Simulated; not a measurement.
VPt:

```xyz
2
Lattice="2.6941 0.0000 0.0000 0.0000 2.6941 0.0000 0.0000 0.0000 3.8800" Properties=species:S:1:pos:R:3 pbc="T T T"
Pt    0.0000    0.0000    0.0000
V     1.3470    1.3470    1.9400
```

| Item | Value |
| --- | --- |
| Program | unnamed code |
| Task | relaxation of cell and atoms |
| Functional | LDA |
| Potentials or basis | all-electron LAPW, relativistic spinors |
| Basis error allowed | 0.001 eV/atom |
| k mesh | 7 × 7 × 5 |
| Occupations | fermi-dirac, width 0.05 eV |
| Spin | non-collinear spin, ferromagnetic start, spin-orbit coupling |
| Starting moments | [[0.0, 0.0, 0.0], [0.0, 0.0, 2.0]] μB |

At the start: volume 14.08 Å³/atom.

Q: How do energy, volume and symmetry change on relaxing?

A: Over 4 steps the energy falls by 24.3 meV/atom and the volume is 13.45 Å³/atom (-4.5 %); space group P4/mmm (No. 123, to 0.05 Å); moment 0.00 μB per cell.

Step by step:
```tsv
step	energy change (eV)	largest force (eV/Å)	volume (Å³)
1	0.0000	0.0000	28.16
2	-0.0483	0.0000	27.00
3	-0.0486	0.0000	26.90
4	-0.0486	0.0000	26.90
```

Final structure:
```
CELL_PARAMETERS angstrom
2.65558 0.00000 0.00000
0.00000 2.65558 0.00000
0.00000 0.00000 3.81449
ATOMIC_POSITIONS crystal
Pt 0.00000 0.00000 0.00000
V 0.50000 0.50000 0.50000
```

Caveat: the k mesh is thin for a metal, which can move the energy by tens of meV per atom; the magnetic state may not be the lowest; the starting moments weren't kept.

The LDA cell relaxation with spin-orbit coupling behind this (2 atoms in its input) took 4.9 min on 2 threads of Arm Neoverse V1, with a peak memory of 0.81 GiB. Command: `dft run input.yaml --threads 2 --pin off --max-ram 6144MiB --backend cpu --events-out ev --progress --plain --runs-dir out`. The host was shared, and the program was a development build.
